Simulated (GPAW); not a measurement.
Wanted: an ASE script for a GPAW 26.7.0 run.

```yaml
Task: relaxation of cell and atoms
Functional: PBEsol
Dispersion: D3(BJ)+ATM
Potentials_or_basis: PAW data sets generated in the run's folder for this functional
Cutoff: 600 eV
Basis: pw
k_mesh: 11 × 11 × 11
Occupations: fermi-dirac, width 0.05 eV
Spin: no spin polarisation
Maxiter: 150
Optimizer: BFGS
Fmax: 0.02 eV/Å
Max_steps: 60
Convergence: density=1e-05 forces=0.0001
```

Ti:

```
Ti
1.0
     0.00000    2.03000    2.03000
     2.03000    0.00000    2.03000
     2.03000    2.03000    0.00000
Ti
1
Direct
  0.00000 0.00000 0.00000
```

This isn't the form of Ti at room conditions, which is hcp.

These files were run (other wordings do the same):

run.py

```python
from ase import Atoms
from ase.calculators.mixing import SumCalculator
from ase.filters import FrechetCellFilter
from ase.io import write
from ase.optimize import BFGS
from dftd3.ase import DFTD3
from gpaw import GPAW, PW, setup_paths

setup_paths.insert(0, '.')

atoms = Atoms(['Ti'],
              cell=[[0.0, 2.03, 2.03],
                    [2.03, 0.0, 2.03],
                    [2.03, 2.03, 0.0]],
              scaled_positions=[[0.0, 0.0, 0.0]],
              pbc=True)

calc = GPAW(mode=PW(600),
            xc='PBEsol',
            kpts={'size': (11, 11, 11), 'gamma': True},
            occupations={'name': 'fermi-dirac', 'width': 0.05},
            nbands=14,
            convergence={'density': 1e-05, 'forces': 0.0001},
            maxiter=150,
            txt='gpaw.txt')
atoms.calc = SumCalculator([calc, DFTD3(damping='d3bj', params_tweaks=dict(method='pbesol', atm=True))])
opt = BFGS(FrechetCellFilter(atoms), trajectory='relax.traj', logfile='-')
done = opt.run(fmax=0.02, steps=60)
calc.write('gs.gpw')
write('result.traj', atoms)
print('Converged:', done)
print('Cell:', atoms.cell.cellpar().round(4))
print('Volume:', round(atoms.get_volume(), 4))
print(atoms.get_scaled_positions().round(5))
```

Potentials or basis: PAW data sets generated in the run's folder for this functional, pw.

Launch:

```sh
$ gpaw-setup -f PBEsol Ti
$ OMP_NUM_THREADS=1 python run.py
```

It gave:

```yaml
Relaxed_volume: 15.88 Å³/atom
Relaxed_cell: a = 2.821 Å, b = 2.821 Å, c = 2.821 Å, α = 60.00°, β = 60.00°, γ = 60.00°
Space_group_after_relaxing_to_0.05_Å: Fm-3m (No. 225)
Energy_gained_by_relaxing: 11.7 meV/atom
Ionic_steps: 3
Pressure_after_relaxing: 0.1 GPa
Band_gap_on_the_k_mesh: none (metal or under the smearing width)
Dispersion_energy_per_atom: -0.591 eV
```

Caveat: the real-space grid changes only in steps as the cell moves; pairwise dispersion overbinds metals, which lowers pressure and volume.

Run time: 24 s on 1 thread of Arm Neoverse V2 (shared host), peak memory 0.16 GiB.
